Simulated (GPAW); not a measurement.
Runs of GPAW 26.7.0 on Sn2Pt. It takes space group Fm-3m (No. 225, cubic). The conventional cell has a = 6.425 Å, b = 6.425 Å, c = 6.425 Å, α = 90.00°, β = 90.00°, γ = 90.00°. Pt (site symmetry m-3m) is surrounded by 8 Sn at 2.78 Å. Sn (site symmetry -43m) is surrounded by 4 Pt at 2.78 Å. 

```tsv
task	level	potentials or basis	cell	optimizer	fmax	max steps	convergence	gap on the mesh (eV)	pressure (GPa)	relaxed volume (Å³/atom)
relaxation of cell and atoms	PBEsol+D4	PAW data sets generated in the run's folder for this functional, pw	relaxed	BFGS	0.02 eV/Å	60	density=1e-05 forces=0.0001	none	0.0	(a)
relaxation of cell and atoms	PBEsol	PAW data sets generated in the run's folder for this functional, pw	relaxed	BFGS	0.02 eV/Å	60	density=1e-05 forces=0.0001	none	0.0	22.36
single point	PBE	GPAW PAW data sets (gpaw-data 1.2.1), pw	as given	-	-	-	-	none	6.1	-
single point	PBE	GPAW PAW data sets (gpaw-data 1.2.1), pw	atoms moved at random, drawn with an rms of 0.05 Å	-	-	-	-	none	6.2	-
```

Alike in all rows: no spin polarisation; k mesh 7 × 7 × 7; cutoff (eV) 600; smearing fermi-dirac 0.05 eV.

Question: Estimate the missing entries.

Answer: (a) 21.96.

Caveats: the real-space grid changes only in steps as the cell moves (some runs); pairwise dispersion overbinds metals, which lowers pressure and volume (some runs).

A k mesh can miss the band edges, and the runs leave out spin-orbit coupling on Pt, Sn.

A gap of «none» marks a metal or a gap under the smearing width.

Wall times with 3 atoms in the input: PBEsol cell relaxation, 1.8 min on one thread of Arm Neoverse V1; PBE single point (2 runs), 29 s to 3.7 min each on one thread of Intel Xeon Platinum 8488C (Sapphire Rapids); PBEsol+D4 cell relaxation, 3.3 min on one thread of Arm Neoverse V1. Each time covers all that its run computed. The hosts were shared with other jobs.
